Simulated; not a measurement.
Runs of the program on TiSe2. It takes space group P-3m1 (No. 164, trigonal). The conventional cell has a = 3.536 Å, b = 3.536 Å, c = 6.004 Å, α = 90.00°, β = 90.00°, γ = 120.00°. Around Se (site symmetry 3m) lie 3 Ti at 2.55 Å. Ti (site symmetry -3m) is surrounded by 6 Se at 2.55 Å.

| task | level | cell | k mesh | smearing | points for each segment of the path | mesh quality | gap on the mesh (eV) | pressure (GPa) | largest force (eV/Å) |
| --- | --- | --- | --- | --- | --- | --- | --- | --- | --- |
| band structure | PBE0 | as given | 5 × 5 × 3 | fermi-dirac 0.05 eV | 4 | not flagged | 0.58 | 0.6 | 0.36 |
| single point | PBE | as given | 9 × 9 × 5 | gaussian 0.011 eV | - | not flagged | none | 1.4 | 0.07 |
| band structure | PBE | as given | 9 × 9 × 5 | fermi-dirac 0.05 eV | 14 | not flagged | none | (a) | 0.07 |
| band structure | PBEsol0 | as given | 5 × 5 × 3 | fermi-dirac 0.05 eV | 4 | not flagged | 0.52 | -2.0 | 0.49 |
| band structure | HSEsol | as given | 5 × 5 × 3 | fermi-dirac 0.05 eV | 4 | coarse | none | -2.5 | (b) |
| relaxation of cell and atoms | PBE | relaxed | 9 × 9 × 5 | fermi-dirac 0.05 eV | - | not flagged | - | 0.0 | - |

Alike in all rows: potentials or basis built-in PAW; no spin polarisation; cutoff (eV) 420.

**Question.** Estimate the missing entries.

**Answer.** (a) 1.5; (b) 0.39.

Caveats: some runs use coarse meshes; this functional lacks dispersion, which binds the layers, so the pressure and a relaxed spacing across them are unreliable (some runs); the PAW data sets come from PBE, with cores solved anew for the run's functional, which leaves a small shift of forces and pressure (some runs); the thresholds are loose for stress (some runs); the k mesh misses the band edges, so the gap on the mesh is wider than the one along the path (some runs); the plane-wave basis is chosen anew once the cell has moved, so the energies of steps on either side of that aren't comparable (some runs).

A k mesh can miss the band edges, and the runs leave out spin-orbit coupling on Se.

A gap of «none» marks a metal or a gap under the smearing width.

Wall time of the runs with 3 atoms in the input: PBE single point, 13 s; PBE band structure, 20 s; PBE cell relaxation, 2 min; PBE0 band structure, 10 min; HSEsol band structure, 12 min; PBEsol0 band structure, 14 min. They ran on 2 threads of Intel Xeon at 2.5 GHz (Skylake/Cascade Lake). Launch command: `dft run input.yaml --threads 2 --pin off --max-ram 5632MiB --backend cpu --events-out ev --progress --plain --runs-dir out`. Each time covers all that its run computed. The hosts were shared, and the program was a development build.
